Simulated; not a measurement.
A 6-atom cell of KAgSe started from a crystallographic database, relaxed with r2SCAN: 3 runs, each a construction of maximally localised Wannier functions. The symmetry is P4/nmm (No. 129, tetragonal); conventional cell a = 4.510 Å, c = 7.689 Å, 26.06 Å³ an atom. Around K lie 5 Se at 3.32–3.42 Å and 4 Ag at 3.44 Å; around Ag lie 4 Se at 2.81 Å and 4 K at 3.44 Å; around Se lie 4 Ag at 2.81 Å and 5 K at 3.32–3.42 Å. (Simulation; spin polarisation is off.)

```xyz
6
Lattice="4.5096 0.0000 0.0000 0.0000 4.5096 0.0000 0.0000 0.0000 7.6890" Properties=species:S:1:pos:R:3 pbc="T T T"
K     0.0000    2.2548    5.0896
K     2.2548    0.0000    2.5994
Ag    0.0000    0.0000    0.0000
Ag    2.2548    2.2548    0.0000
Se    0.0000    2.2548    1.6690
Se    2.2548    0.0000    6.0200
```

Windows count from the top of the filled bands; a dash means that no such window was set (without an outer window there is no disentanglement). Rows marked drawn have settings drawn at random (some not listed).

```tsv
functional	SCF mesh	trial orbitals	functions	mesh	window (eV)	frozen (eV)	settings	Ω total (Å²)	Ω invariant (Å²)	largest spread (Å²)	least projectability	interpolation miss of the model's filled bands (eV, to the nearest computed level)
PBE	4×4×4	Ag d, Se p	16	4×4×2	–	–	chosen	23.92	22.95	2.69	0.81	0.111
r2SCAN	4×4×4	Ag d, Se p	16	4×4×2	–	–	chosen	23.06	22.23	2.58	0.84	0.095
PBE	4×4×4	Ag d, Se p (plain search)	16	4×4×2	-10.0 to +9.5	-4.0 to +1.5	drawn	25.25	23.61	3.01	0.04	0.600
```

Spin-orbit coupling is left out.

Time and hardware: 3 timed runs behind this (inputs of 6 atoms) took 10 to 19 s of wall time each, on 2 threads of AMD EPYC 7R13 (Zen 3). Launch command: `dft run input.yaml --threads 2 --pin off --max-ram 20275MiB --backend cpu --events-out ev --progress --plain --runs-dir out`. The hosts were shared with other jobs. The program was a development build.
